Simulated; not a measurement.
# Cu, Cu31 defect cell: relaxing cell and atoms, single point and relaxing the atoms

Aim: for Cu, Cu31 defect cell, 3 runs in a chain (relaxing cell and atoms, single point and relaxing the atoms).

Program: an electronic-structure code. Level of theory: DFT LDA, scalar-relativistic, plane waves, PAW. These are calculated values, not measurements.

**The experiment to reproduce.**

From “Multiple origins of extra electron diffractions in fcc metals”, 2023, arxiv:2311.10326, for a bulk crystal of Cu at 300 K: lattice constant a 3.615 Å.

The results are compared with them further down.

### 1 The starting structure

The structure is cubic, space group Fm-3m (No. 225). Conventional cell: a = 3.610 Å, b = 3.610 Å, c = 3.610 Å, α = 90.00°, β = 90.00°, γ = 90.00°. Cu (site symmetry m-3m) is surrounded by 12 Cu at 2.55 Å.

As a file:

```
Cu
1.0
     0.00000    1.80500    1.80500
     1.80500    0.00000    1.80500
     1.80500    1.80500    0.00000
Cu
1
Direct
  0.00000 0.00000 0.00000
```

### 2 Relaxing cell and atoms: Cu, no spin

Contents of input.yaml:

```yaml
crystal:
  lattice:
    - [0.0, 1.805, 1.805]
    - [1.805, 0.0, 1.805]
    - [1.805, 1.805, 0.0]
  atoms:
    - { symbol: Cu, position: [0.0, 0.0, 0.0] }
scf:
  occupations: { method: gaussian, width: 0.1 }
output:
  forces: true
  stress: true
  eigenvalues: true
  write_density: true
  write_potential: true
  elf: true
  volumetric_format: npy
kpoints:
  mp_grid: { grid: [38, 38, 38] }
hamiltonian:
  xc: lda
  pseudopotentials: { kind: paw, paw: { folder: soft_1 } }
relax:
  f_tol: 0.003
  max_steps: 60
  cell: { stress_tol: 0.02 }
```

On the command line:

```
dft run input.yaml --threads 8 --pin off --max-ram 16384MiB --backend cpu --events-out ev --progress --plain --runs-dir out
```

The program printed:

```text
Warning: <dir> the record states the generating functional pbe (its physics header spells it `PBE`), which answers neither for hamiltonian.xc's functional nor for the lda family's — results may be inconsistent (PPs are generated against a specific XC)
Warning: RAYON_NUM_THREADS=8 ignored (pool sized by the plan → 8); use --threads N
Engine: dft, x86_64-unknown-linux-gnu
Pseudopotentials: kind: paw
Pseudopotential: Cu, paw, valence charge 19, recommended cutoff 420 eV (normal), <dir>
Functional definition: SPW92
  exchange = slater_x
  correlation = pw_c
Crystal: 1 atoms, lattice volume = 11.761 Å³
Basis set: ecut = 420 eV, 259 PW (Γ)
Bands: 14, of which v1, the nominal top of the filled ones, is band 10 counted from 1 (9 counted from 0)
Symmetry: 48 space group operations
Space group: Fm-3m (ITA 225), of the structure as read, at distance tolerance 2.3e-5 Å
k-points: 1440 of 54872
Non-local potential: Cu, projectors of the file, l = 0: 3, l = 1: 2, l = 2: 3, l = 3: 1
PAW form: soft (Blöchl's): semilocal exchange-correlation on the pseudo side does not see the compensation charge
PAW frozen core: Cu, regenerated for the run's functional, and the local potential with it (the file was generated under x = pbe(κ = 0.804, μ = 0.2195149727645171), c = pbe(β = 0.06672455060314922))
PAW one-centre angular grid: Cu, 590 points (default); XC on 64 Gauss nodes
Initial density: superposition of atomic densities (chi_scale 0.1, normalization cell)
Initial wavefunctions: pseudopotential atomic-orbital guess
Functional: x = slater, c = lda
SCF iter   1: F=—  HF=-6556.834435 eV  |F-HF|=—  |Δ(HF+E_count)|=         —  Δρ=3.01e-1  dr2=6.21e0  ethr=3.10e-3  ⟨swp⟩=5.0  Hψ=98446  notcnv=0
preconditioner: auto → none  [metal: Δε(μ)=0.007 eV  Ē_g=15.770 eV  σ=0.100 eV  W_gap=0.04  n_scr=0 (ndim 8)  ℏωp=35.9 eV  f_vac=0.000  D(μ)=0.47/eV (n_scr^D=0)]
SCF iter   2: F=—  HF=-6555.708711 eV  |F-HF|=—  |Δ(HF+E_count)|=    1.13e0  Δρ=3.42e-2  dr2=1.01e-1  ethr=3.10e-3  ⟨swp⟩=2.5  Hψ=48213  notcnv=0  defer=528
SCF iter   3: F=—  HF=-6555.690449 eV  |F-HF|=—  |Δ(HF+E_count)|=   1.83e-2  Δρ=1.82e-2  dr2=2.60e-2  ethr=5.30e-4  ⟨swp⟩=1.2  Hψ=28727  notcnv=0  defer=528
SCF iter   4: F=—  HF=-6555.687271 eV  |F-HF|=—  |Δ(HF+E_count)|=   3.18e-3  Δρ=1.09e-3  dr2=5.85e-5  ethr=1.37e-4  ⟨swp⟩=1.0  Hψ=19581  notcnv=0  defer=528
SCF iter   5: F=—  HF=-6555.687306 eV  |F-HF|=—  |Δ(HF+E_count)|=   3.49e-5  Δρ=8.62e-5  dr2=2.94e-7  ethr=3.08e-7  ⟨swp⟩=2.0  Hψ=27825  notcnv=0  defer=528
SCF iter   6: F=-6555.687306 eV  HF=-6555.687306 eV  |F-HF|=5.51e-8  |Δ(HF+E_count)|=   2.88e-7  Δρ=3.63e-5  dr2=9.57e-8  ethr=5.26e-10  ⟨swp⟩=9.7  Hψ=142138  notcnv=0
SCF 1 converged in 6 iterations: F = -6555.687306 eV  dr2 = 9.57e-8
  Residual-converged pass: ⟨swp⟩=1.0  Hψ=25922  notcnv=0  max |occ|·‖R‖ = 7.1e-9 eV (tolerance 1.0e-8 eV)  dr2=9.57e-8  dr2_onsite=2.88e-8  max |Δocc| = 3.5e-10
relax step   1: F+E_penalty+E_count = -6555.68730609 eV  Δ(F+E_penalty+E_count) = +0.000e0 eV  max|allowed force component| = 0.000e0 eV/Å  Δτ_max = 0.0000 Å  P = -12.070 GPa  Ω = 11.761 Å³  (6 SCF iters, dr2 threshold 1.00e-7 eV, accepted)
Crystal: 1 atoms, lattice volume = 11.289 Å³
Basis set: ecut = 420 eV, 229 PW (Γ)
Initial density: handed on by an earlier stage of this run
Initial wavefunctions: those handed on with the density
iter 1 solved again at ethr=9.92e-5 eV; its pass at ethr=3.10e-3 eV (dr2=1.88e-2 eV) is discarded
SCF iter   1: F=—  HF=-6555.719203 eV  |F-HF|=—  |Δ(HF+E_count)|=         —  Δρ=1.65e-2  dr2=1.89e-2  ethr=9.92e-5  ⟨swp⟩=1.0  Hψ=131213  notcnv=0
preconditioner: auto → none  [metal: Δε(μ)=0.008 eV  Ē_g=17.497 eV  σ=0.100 eV  W_gap=0.05  n_scr=0 (ndim 8)  ℏωp=36.7 eV  f_vac=0.000  D(μ)=0.27/eV (n_scr^D=0)]
SCF iter   2: F=—  HF=-6555.715248 eV  |F-HF|=—  |Δ(HF+E_count)|=   3.95e-3  Δρ=1.77e-3  dr2=8.60e-5  ethr=9.92e-5  ⟨swp⟩=2.5  Hψ=28142  notcnv=0
SCF iter   3: F=—  HF=-6555.715090 eV  |F-HF|=—  |Δ(HF+E_count)|=   1.58e-4  Δρ=7.41e-4  dr2=4.84e-5  ethr=4.53e-7  ⟨swp⟩=2.0  Hψ=34413  notcnv=0
SCF iter   4: F=—  HF=-6555.715087 eV  |F-HF|=—  |Δ(HF+E_count)|=   3.49e-6  Δρ=3.10e-4  dr2=7.65e-6  ethr=2.55e-7  ⟨swp⟩=2.0  Hψ=27130  notcnv=0
SCF iter   5: F=—  HF=-6555.715090 eV  |F-HF|=—  |Δ(HF+E_count)|=   3.66e-6  Δρ=7.58e-5  dr2=4.45e-7  ethr=4.03e-8  ⟨swp⟩=2.0  Hψ=28015  notcnv=0
SCF iter   6: F=-6555.715091 eV  HF=-6555.715091 eV  |F-HF|=3.77e-9  |Δ(HF+E_count)|=   2.31e-7  Δρ=9.57e-6  dr2=7.17e-9  ethr=5.26e-10  ⟨swp⟩=7.9  Hψ=122642  notcnv=0
SCF 2 converged in 6 iterations: F = -6555.715091 eV  dr2 = 7.17e-9
relax step   2: F+E_penalty+E_count = -6555.71509052 eV  Δ(F+E_penalty+E_count) = -2.778e-2 eV  max|allowed force component| = 0.000e0 eV/Å  Δτ_max = 0.0000 Å  P = -6.324 GPa  Ω = 11.289 Å³  energy of the carried Pulay correction = +2.758e-4 eV  (6 SCF iters, dr2 threshold 1.00e-7 eV, accepted)
Crystal: 1 atoms, lattice volume = 10.811 Å³
Basis set: ecut = 420 eV, 181 PW (Γ)
iter 1 solved again at ethr=1.02e-4 eV; its pass at ethr=3.10e-3 eV (dr2=1.94e-2 eV) is discarded
SCF iter   1: F=—  HF=-6555.727783 eV  |F-HF|=—  |Δ(HF+E_count)|=         —  Δρ=1.71e-2  dr2=1.95e-2  ethr=1.02e-4  ⟨swp⟩=1.0  Hψ=131499  notcnv=0
preconditioner: auto → none  [metal: Δε(μ)=0.011 eV  Ē_g=18.037 eV  σ=0.100 eV  W_gap=0.06  n_scr=0 (ndim 8)  ℏωp=37.5 eV  f_vac=0.000  D(μ)=0.26/eV (n_scr^D=0)]
SCF iter   2: F=—  HF=-6555.729317 eV  |F-HF|=—  |Δ(HF+E_count)|=   1.53e-3  Δρ=2.00e-2  dr2=2.09e-2  ethr=1.02e-4  ⟨swp⟩=2.1  Hψ=35135  notcnv=0
SCF iter   3: F=—  HF=-6555.723435 eV  |F-HF|=—  |Δ(HF+E_count)|=   5.88e-3  Δρ=2.00e-3  dr2=9.81e-5  ethr=1.02e-4  ⟨swp⟩=2.0  Hψ=29964  notcnv=0
SCF iter   4: F=—  HF=-6555.723397 eV  |F-HF|=—  |Δ(HF+E_count)|=   3.89e-5  Δρ=7.99e-4  dr2=1.43e-5  ethr=5.16e-7  ⟨swp⟩=2.0  Hψ=34846  notcnv=0
SCF iter   5: F=—  HF=-6555.723443 eV  |F-HF|=—  |Δ(HF+E_count)|=   4.60e-5  Δρ=3.45e-4  dr2=4.95e-6  ethr=7.54e-8  ⟨swp⟩=2.0  Hψ=28120  notcnv=0
SCF iter   6: F=-6555.723442 eV  HF=-6555.723442 eV  |F-HF|=7.97e-9  |Δ(HF+E_count)|=   6.60e-7  Δρ=7.48e-6  dr2=9.55e-10  ethr=5.26e-10  ⟨swp⟩=5.6  Hψ=109618  notcnv=0
SCF 3 converged in 6 iterations: F = -6555.723442 eV  dr2 = 9.55e-10
relax step   3: F+E_penalty+E_count = -6555.72344190 eV  Δ(F+E_penalty+E_count) = -8.351e-3 eV  max|allowed force component| = 0.000e0 eV/Å  Δτ_max = 0.0000 Å  P = +1.254 GPa  Ω = 10.811 Å³  energy of the carried Pulay correction = +5.664e-4 eV  (6 SCF iters, dr2 threshold 1.00e-7 eV, accepted)
Crystal: 1 atoms, lattice volume = 10.887 Å³
iter 1 solved again at ethr=2.80e-6 eV; its pass at ethr=3.10e-3 eV (dr2=5.33e-4 eV) is discarded
SCF iter   1: F=—  HF=-6555.723785 eV  |F-HF|=—  |Δ(HF+E_count)|=         —  Δρ=2.78e-3  dr2=5.21e-4  ethr=2.80e-6  ⟨swp⟩=1.0  Hψ=111587  notcnv=0
preconditioner: auto → none  [metal: Δε(μ)=0.006 eV  Ē_g=18.061 eV  σ=0.100 eV  W_gap=0.03  n_scr=0 (ndim 8)  ℏωp=37.3 eV  f_vac=0.000  D(μ)=0.26/eV (n_scr^D=0)]
SCF iter   2: F=—  HF=-6555.723829 eV  |F-HF|=—  |Δ(HF+E_count)|=   4.40e-5  Δρ=3.28e-3  dr2=5.69e-4  ethr=2.74e-6  ⟨swp⟩=2.1  Hψ=28895  notcnv=0
SCF iter   3: F=—  HF=-6555.723669 eV  |F-HF|=—  |Δ(HF+E_count)|=   1.60e-4  Δρ=3.53e-4  dr2=3.20e-6  ethr=2.74e-6  ⟨swp⟩=2.4  Hψ=26709  notcnv=0
SCF iter   4: F=—  HF=-6555.723667 eV  |F-HF|=—  |Δ(HF+E_count)|=   2.15e-6  Δρ=1.41e-4  dr2=4.69e-7  ethr=1.68e-8  ⟨swp⟩=2.0  Hψ=33898  notcnv=0
SCF iter   5: F=-6555.723668 eV  HF=-6555.723668 eV  |F-HF|=9.89e-9  |Δ(HF+E_count)|=   1.27e-6  Δρ=2.31e-5  dr2=1.55e-8  ethr=5.26e-10  ⟨swp⟩=8.3  Hψ=138643  notcnv=0
SCF 4 converged in 5 iterations: F = -6555.723668 eV  dr2 = 1.55e-8
  Residual-converged pass: ⟨swp⟩=1.0  Hψ=25986  notcnv=0  max |occ|·‖R‖ = 7.1e-9 eV (tolerance 1.0e-8 eV)  dr2=1.55e-8  dr2_onsite=6.04e-9  max |Δocc| = 6.8e-10
relax step   4: F+E_penalty+E_count = -6555.72366845 eV  Δ(F+E_penalty+E_count) = -2.266e-4 eV  max|allowed force component| = 0.000e0 eV/Å  Δτ_max = 0.0000 Å  P = -0.094 GPa  Ω = 10.887 Å³  energy of the carried Pulay correction = +5.192e-4 eV  (5 SCF iters, dr2 threshold 1.00e-7 eV, accepted)
Crystal: 1 atoms, lattice volume = 10.882 Å³
iter 1 solved again at ethr=1.54e-8 eV; its pass at ethr=3.10e-3 eV (dr2=2.93e-6 eV) is discarded
SCF iter   1: F=—  HF=-6555.723674 eV  |F-HF|=—  |Δ(HF+E_count)|=         —  Δρ=2.13e-4  dr2=2.88e-6  ethr=1.54e-8  ⟨swp⟩=1.0  Hψ=111521  notcnv=0
preconditioner: auto → none  [metal: Δε(μ)=0.019 eV  Ē_g=18.052 eV  σ=0.100 eV  W_gap=0.10  n_scr=0 (ndim 8)  ℏωp=37.3 eV  f_vac=0.000  D(μ)=0.26/eV (n_scr^D=0)]
SCF iter   2: F=—  HF=-6555.723674 eV  |F-HF|=—  |Δ(HF+E_count)|=   2.53e-7  Δρ=2.39e-4  dr2=3.09e-6  ethr=1.52e-8  ⟨swp⟩=2.1  Hψ=28954  notcnv=0
SCF iter   3: F=—  HF=-6555.723673 eV  |F-HF|=—  |Δ(HF+E_count)|=   8.86e-7  Δρ=1.62e-5  dr2=2.36e-8  ethr=1.52e-8  ⟨swp⟩=2.1  Hψ=27257  notcnv=0
SCF iter   4: F=-6555.723673 eV  HF=-6555.723673 eV  |F-HF|=2.24e-9  |Δ(HF+E_count)|=   7.51e-9  Δρ=5.56e-6  dr2=7.52e-10  ethr=1.16e-10  ⟨swp⟩=6.0  Hψ=88379  notcnv=0
SCF 5 converged in 4 iterations: F = -6555.723673 eV  dr2 = 7.52e-10
relax step   5: F+E_penalty+E_count = -6555.72367334 eV  Δ(F+E_penalty+E_count) = -4.890e-6 eV  max|allowed force component| = 0.000e0 eV/Å  Δτ_max = 0.0000 Å  P = -0.001 GPa  Ω = 10.882 Å³  energy of the carried Pulay correction = +5.225e-4 eV  (4 SCF iters, dr2 threshold 2.20e-8 eV, accepted)
Initial wavefunctions: pseudopotential atomic-orbital guess (no wavefunctions were taken with the density)
iter 1 solved again at ethr=2.44e-9 eV; its pass at ethr=3.10e-3 eV (dr2=4.63e-7 eV) is discarded
SCF iter   1: F=—  HF=-6555.723145 eV  |F-HF|=—  |Δ(HF+E_count)|=         —  Δρ=1.64e-4  dr2=3.39e-7  ethr=2.44e-9  ⟨swp⟩=2.8  Hψ=157996  notcnv=0
preconditioner: auto → none  [metal: Δε(μ)=0.018 eV  Ē_g=18.055 eV  σ=0.100 eV  W_gap=0.10  n_scr=0 (ndim 8)  ℏωp=37.3 eV  f_vac=0.000  D(μ)=0.26/eV (n_scr^D=0)]
SCF iter   2: F=—  HF=-6555.723145 eV  |F-HF|=—  |Δ(HF+E_count)|=   3.01e-7  Δρ=1.50e-4  dr2=1.48e-6  ethr=1.78e-9  ⟨swp⟩=2.0  Hψ=33897  notcnv=0
SCF iter   3: F=—  HF=-6555.723145 eV  |F-HF|=—  |Δ(HF+E_count)|=   1.05e-7  Δρ=1.32e-4  dr2=7.60e-7  ethr=1.78e-9  ⟨swp⟩=2.0  Hψ=33902  notcnv=0
SCF iter   4: F=—  HF=-6555.723145 eV  |F-HF|=—  |Δ(HF+E_count)|=   2.47e-7  Δρ=2.27e-6  dr2=1.82e-10  ethr=1.78e-9  ⟨swp⟩=2.6  Hψ=32672  notcnv=0
SCF iter   5: F=—  HF=-6555.723145 eV  |F-HF|=—  |Δ(HF+E_count)|=  3.64e-12  Δρ=7.26e-7  dr2=1.38e-11  ethr=1.00e-12  ⟨swp⟩=2.4  Hψ=32851  notcnv=0
SCF iter   6: F=-6555.723145 eV  HF=-6555.723145 eV  |F-HF|=9.09e-13  |Δ(HF+E_count)|=  2.73e-12  Δρ=6.35e-8  dr2=2.08e-13  ethr=1.00e-12  ⟨swp⟩=4.0  Hψ=63288  notcnv=0
SCF 6 converged in 6 iterations: F = -6555.723145 eV  dr2 = 2.08e-13
relax step   6: F+E_penalty+E_count = -6555.72314507 eV  Δ(F+E_penalty+E_count) = +5.283e-4 eV  max|allowed force component| = 0.000e0 eV/Å  Δτ_max = 0.0000 Å  P = -0.002 GPa  Ω = 10.882 Å³  stress off target by 2.24e-3 GPa  SCF on the basis re-selected at this cell (its energy is not comparable with the rows above)  (6 SCF iters)
basis re-selected at this cell: Δ(F+E_penalty+E_count) = +5.283e-4 eV, ΔP = -0.001 GPa vs the last step (what re-selecting the basis moved, of the pressure what is left beyond the Pulay correction that the steps carried, after the strain that the cell walked since its last selection, with what the two solves' SCF thresholds leave and, on support functions, any second-order correction that the steps lacked; it is no measure of the basis error at this ecutwfc). This SCF's stress stands 2.24e-3 GPa from its target on what of the cell is left free (relax.cell.stress_tol is 2.00e-2 GPa) and its largest allowed force component is 0.00e0 eV/Å (relax.f_tol is 3.00e-3 eV/Å): within both
SCF converged after 6 iterations
Free energy (F): -6555.723145 eV
Harris-Foulkes:  -6555.723145 eV  (|F-HF|=9.09e-13)
Internal energy: -6555.721839 eV  (E = F + TS)
E sigma→0 (E₀):  -6555.722492 eV
Entropy (-TS):   -0.001306 eV (-1.306 meV/atom)
Fermi energy:    17.736924 eV
--- Per-component energies (eV) ---
  E_band       = -342.441022
  E_kinetic    = 264.295283
  E_local      = -4353.728865  (includes V_loc(G=0)·N_el)
  E_nonlocal   = 892.402494
  E_hartree    = 1843.218169
  E_xc         = -69.673283
  E_vxc        = -90.325898  (∫ρ·V_xc dr)
  E_paw        = -1745.006507  (= ΣΔE_a)
  E_vpaw       = -741.521382  (= ΣTr[D̂ρ^β])
  E_aug_tail   = 0.001046  (compensation charges beyond the density's cutoff)
  E_ewald      = -3387.679836
  E_core_change = 0.449661  (= ΣΔE_core)
  E_smearing   = -0.001306  (= −TS)
  E_closure    = 0.000000  (closes the sum)
  Σ components = -6555.723145   (vs F -6555.723145, Δ=0.00e0)
--- Forces (eV/Å), atoms counted from 1 ---
  atom   1  Cu     0.00000000     0.00000000    -0.00000000
  max |Σ_I F_I| component: 4.31e-32 eV/Å
--- Stress (GPa, compression-positive) ---
       -0.002244       0.000000       0.000000
        0.000000      -0.002244       0.000000
        0.000000       0.000000      -0.002244
  P = ⅓ Tr σ = -0.0022 GPa (-0.022 kbar)
--- Band table (eV; the first three rows and the last of 1440) ---
  k-point 0: bands = ["-94.2580", "-51.9881", "-51.9881", "-51.9881", "7.6504", "14.3895", "14.3895", "14.3895", "15.3516", "15.3516", "41.0848", "44.0566", "44.0566", "44.0566"]
  k-point 1: bands = ["-94.2579", "-51.9891", "-51.9882", "-51.9882", "7.6772", "14.3831", "14.3952", "14.3952", "15.3493", "15.3493", "40.9849", "43.5222", "43.9622", "43.9622"]
  k-point 2: bands = ["-94.2575", "-51.9922", "-51.9887", "-51.9887", "7.7575", "14.3645", "14.4117", "14.4117", "15.3426", "15.3426", "40.5711", "42.6752", "43.7218", "43.7218"]
  k-point 1439: bands = ["-94.2292", "-52.0922", "-52.0851", "-52.0464", "13.1069", "13.6959", "13.9135", "15.3057", "16.1655", "23.7996", "24.5816", "26.4287", "27.1689", "46.3269"]
--- Relaxed structure (5 steps of the walk, 5 accepted, 1 SCFs on fresh bases) ---
  F+E_penalty+E_count = -6555.72314507 eV   max|allowed force component| = 0.000e0 eV/Å   (the final SCF, on the basis selected at the relaxed cell)
  cell:  # Å, volume = 10.8818 Å³
    - [-3.7936633804123893e-34, 1.7588262008342292, 1.7588262008342292]
    - [1.7588262008342292, -2.360590653069315e-34, 1.7588262008342292]
    - [1.7588262008342292, 1.7588262008342292, -3.407530046998926e-34]
  atoms:
    - { symbol: Cu, position: [0.0, 0.0, 0.0] }
```

It took 11 s on 8 threads of Intel Xeon 6975P-C (Granite Rapids), shared host; peak memory 0.65 GiB.

Step by step:

```
step  energy from step 1 (eV/cell)  largest force component (eV/Å)  pressure (GPa)  volume (Å³)
   1                        0.0000                          0.0000          -12.07        11.76
   2                       -0.0278                          0.0000           -6.32        11.29
   3                       -0.0361                          0.0000            1.25        10.81
   4                       -0.0364                          0.0000           -0.09        10.89
   5                       -0.0364                          0.0000            0.00        10.88
   6                       -0.0358                          0.0000            0.00        10.88
```

Step 1 is the start. Step 6 repeats the geometry before it on a plane-wave basis chosen anew for that cell, so its energy need not be comparable with the rows above.

Lengths and angles in the start's conventional setting:

|  | before | after | change |
| --- | --- | --- | --- |
| a (Å) | 3.610 | 3.518 | -2.6 % |
| b (Å) | 3.610 | 3.518 | -2.6 % |
| c (Å) | 3.610 | 3.518 | -2.6 % |
| volume (Å³/atom) | 11.76 | 10.88 | -7.5 % |
| shortest distance (Å) | 2.553 | 2.487 | -2.6 % |
| space group (0.01 Å) | Fm-3m | Fm-3m | same |

Forces and stress were held to the start's 48 operations: a distortion of lower symmetry was not tested.

The maps below are laid out on this run's own conventional cell (a, b, c = 3.518, 3.518, 3.518 Å).

Density in a lattice plane of the grid's cell (edges 3.52 and 3.52 Å, at 0.000 of the third edge), which holds Cu.

Values in e/Å³, 12 rows by 12 columns:
```
34.68 16.44  2.54  0.58  0.25  0.19  0.18  0.19  0.25  0.58  2.53 16.55
 4.05  2.54  0.84  0.37  0.26  0.25  0.25  0.25  0.26  0.38  0.82  2.53
 0.75  0.58  0.37  0.32  0.37  0.58  0.75  0.58  0.38  0.32  0.38  0.58
 0.25  0.25  0.26  0.37  0.84  2.54  4.05  2.53  0.82  0.38  0.26  0.25
 0.18  0.19  0.25  0.58  2.54 16.44 34.68 16.55  2.53  0.58  0.25  0.19
 0.17  0.18  0.25  0.75  4.05 34.68 79.50 34.68  4.05  0.75  0.25  0.18
 0.18  0.19  0.25  0.58  2.53 16.55 34.68 16.44  2.54  0.58  0.25  0.19
 0.25  0.25  0.26  0.38  0.82  2.53  4.05  2.54  0.84  0.37  0.26  0.25
 0.75  0.58  0.38  0.32  0.38  0.58  0.75  0.58  0.37  0.32  0.37  0.58
 4.05  2.53  0.82  0.38  0.26  0.25  0.25  0.25  0.26  0.37  0.84  2.54
34.68 16.55  2.53  0.58  0.25  0.19  0.18  0.19  0.25  0.58  2.54 16.44
79.50 34.68  4.05  0.75  0.25  0.18  0.17  0.18  0.25  0.75  4.05 34.68
```
Columns run along the first of these edges and rows up along the second, over one cell in 12 and 12 even steps from the bottom left corner. Atoms in the plane (fractional): Cu at (0.00, 0.00), Cu at (0.50, 0.50).

ELF in the same plane.

Ten even steps from ' ' (0.15) to '@' (0.88):
```
##++--            ..............            --++
--::..            ..............            ..::
                ....          ....              
                                                
                                                
                                                
      ....                              ....    
........            ..::--::..            ......
........            --++##++--            ......
......            ..==%%@@%%==..            ....
........            --++##++--            ......
........            ..::--::..            ......
      ....                              ....    
                                                
                                                
                                                
                ....          ....              
--::..            ..............            ..::
##++--            ..............            --++
@@%%==..            ..........            ..==%%
```
Columns run along the first of these edges and rows up along the second, over one cell in 24 and 20 even steps from the bottom left corner. Atoms in the plane (fractional): Cu at (0.00, 0.00), Cu at (0.50, 0.50).

Both are smooth fields of the valence electrons: close to the nuclei they are not physical.

(Part 1 of 2 ends here.)
